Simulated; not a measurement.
CsB6H6: gradients before and after relaxing the atoms

Start: a COD entry, atoms as given.

Space group Fm-3 (No. 202); a = 11.2812 Å.

| site | Wyckoff | site symmetry | x | y | z |
| --- | --- | --- | --- | --- | --- |
| Cs | 8c | 23. | 0.2500 | 0.7500 | 0.2500 |
| B | 48h | m.. | 0.5000 | 0.4211 | 0.1277 |
| H | 48h | m.. | 0.5000 | 0.3640 | 0.2090 |

One atom of each set is listed; the run and its k-mesh use a cell of 26 atoms with edges of 7.98, 7.98, 7.98 Å.

Computed with an electronic-structure code: DFT, PBE, plane waves and PAW, scalar-relativistic, 420 eV cutoff, Γ-centred 5×5×5 k-points, Fermi–Dirac smearing 0.05 eV.

The largest force at the start is 2.3 eV/Å. Relaxing the ions at fixed cell moves them by 0.114 Å at most (atom 25, H) and 0.078 Å rms.

| site | moved (Å) | first shell before | first shell after | V_zz before (10²¹ V/m²) | η before |
| --- | --- | --- | --- | --- | --- |
| B | 0.003 | 1 H at 1.12 Å, 5 B at 1.78 Å | 1 H at 1.20 Å, 5 B at 1.78 Å | -0.99 | 0.04 |
| H | 0.114 | 1 B at 1.12 Å | 1 B at 1.20 Å | 2.89 | 0.03 |

Question: What are V_zz and η after the relaxation?

Answer: 

```tsv
site	V_zz after	η after	change of V_zz
B	-0.70	0.05	+0.29
H	1.93	0.04	-0.96
```

The largest change of V_zz is on H, from 2.89 to 1.93. In per cent, |V_zz| changes by -29 on B, -33 on H (all sites that start above 0.5). Sites without a gradient aren't listed. The bond to hydrogen gets longer (H–B from 1.12 to 1.20 Å), and the gradient at hydrogen falls steeply with it.

Before: At this cell the principal stresses reach 5 GPa in size with PBE, which can matter for small gradients.

Cost: of two timed runs behind this (inputs of 26 atoms), the shorter took 25 s of wall time and the longer 70 s, on one thread of Arm Neoverse V1. Launch command: `dft run input.yaml --threads 1 --pin off --max-ram 2560MiB --backend cpu --events-out ev --progress --plain --runs-dir out`. The hosts were shared with other jobs. The program was a development build.
